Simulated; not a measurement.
Geometry optimisation: input, command and trajectory.

```yaml
crystal:
  lattice:
    - [2.7739981973, 0.0, 0.0]
    - [-1.3869990987, 2.4023529089, 0.0]
    - [0.0, 0.0, 4.3082027015]
  atoms:
    - { symbol: Ni, position: [0.0, 0.0, 0.5] }
    - { symbol: O, position: [0.6666666667, 0.3333333333, 0.7193236756] }
    - { symbol: O, position: [0.3333333333, 0.6666666667, 0.2806763244] }
basis:
  ecutwfc: 420
kpoints:
  mp_grid: { grid: [12, 12, 6] }
hamiltonian:
  xc: pbe
  dispersion: d3bj
  hubbard: { sites: [{ species: Ni, l: d, u_eff: 6.2 }] }
scf:
  occupations: { method: gaussian, width: 0.02 }
output:
  forces: true
  stress: true
  eigenvalues: true
relax:
  adjacent_minimum: "off"
  f_tol: 0.01
  max_steps: 30
  cell: { stress_tol: 0.1, fix: [volume] }
```

```bash
dft run input.yaml --threads 1 --pin off --max-ram 2560MiB --backend cpu --events-out ev --progress --plain --runs-dir out
```

Method: DFT PBE+U+D3(BJ), scalar-relativistic, plane waves, PAW.

The volume is held at 0.94 times that of the relaxed cell.

Of 7 frames 6 are shown, positions in Å and forces in eV/Å; the SCF threshold varies from step to step. Steps run on the plane waves of an earlier cell, with a Pulay correction in the pressure. The basis is chosen afresh for the last frame, the zero of the energies, and at times for earlier ones too; energy and pressure step there, also at an unchanged geometry. Spin polarisation was left out; whether the Ni atoms would carry moments isn't shown by this run.

```xyz
3
Lattice="2.7740 0.0000 0.0000 -1.3870 2.4024 0.0000 0.0000 0.0000 4.3082" Properties=species:S:1:pos:R:3:forces:R:3 pbc="T T T" step=1 free_energy_over_end_meV_per_atom=4.75 pressure_GPa=7.86
Ni    0.0000    0.0000    2.1541    0.0000    0.0000    0.0000
O     1.3870    0.8008    3.0990    0.0000    0.0000    0.4104
O     0.0000    1.6016    1.2092    0.0000    0.0000   -0.4104
3
Lattice="2.7845 0.0000 0.0000 -1.3922 2.4114 0.0000 0.0000 0.0000 4.2759" Properties=species:S:1:pos:R:3:forces:R:3 pbc="T T T" step=2 free_energy_over_end_meV_per_atom=1.53 pressure_GPa=5.61
Ni    0.0000    0.0000    2.1380    0.0000    0.0000    0.0000
O     1.3922    0.8038    3.0865    0.0000    0.0000    0.2323
O     0.0000    1.6076    1.1894    0.0000    0.0000   -0.2323
3
Lattice="2.7964 0.0000 0.0000 -1.3982 2.4217 0.0000 0.0000 0.0000 4.2396" Properties=species:S:1:pos:R:3:forces:R:3 pbc="T T T" step=3 free_energy_over_end_meV_per_atom=0.10 pressure_GPa=3.03
Ni    0.0000    0.0000    2.1198    0.0000    0.0000    0.0000
O     1.3982    0.8072    3.0735    0.0000    0.0000    0.0195
O     0.0000    1.6145    1.1661    0.0000    0.0000   -0.0195
3
Lattice="2.7960 0.0000 0.0000 -1.3980 2.4214 0.0000 0.0000 0.0000 4.2407" Properties=species:S:1:pos:R:3:forces:R:3 pbc="T T T" step=4 free_energy_over_end_meV_per_atom=0.10 pressure_GPa=2.94
Ni    0.0000    0.0000    2.1204    0.0000    0.0000    0.0000
O     1.3980    0.8071    3.0751    0.0000    0.0000    0.0031
O     0.0000    1.6143    1.1656    0.0000    0.0000   -0.0031
3
Lattice="2.7960 0.0000 0.0000 -1.3980 2.4214 0.0000 0.0000 0.0000 4.2407" Properties=species:S:1:pos:R:3:forces:R:3 pbc="T T T" step=5 free_energy_over_end_meV_per_atom=0.02 pressure_GPa=2.96
Ni    0.0000    0.0000    2.1204    0.0000    0.0000    0.0000
O     1.3980    0.8071    3.0751    0.0000    0.0000    0.0033
O     0.0000    1.6143    1.1656    0.0000    0.0000   -0.0033
3
Lattice="2.7978 0.0000 0.0000 -1.3989 2.4230 0.0000 0.0000 0.0000 4.2351" Properties=species:S:1:pos:R:3:forces:R:3 pbc="T T T" step=7 free_energy_over_end_meV_per_atom=0.00 pressure_GPa=2.79
Ni    0.0000    0.0000    2.1175    0.0000    0.0000    0.0000
O     1.3989    0.8077    3.0715    0.0000    0.0000    0.0000
O     0.0000    1.6153    1.1636    0.0000    0.0000    0.0000
```

It took 41 s on 1 thread of Intel(R) Xeon(R) Platinum 8259CL CPU @ 2.50GHz (Skylake/Cascade Lake) (shared host), peak memory 0.43 GiB.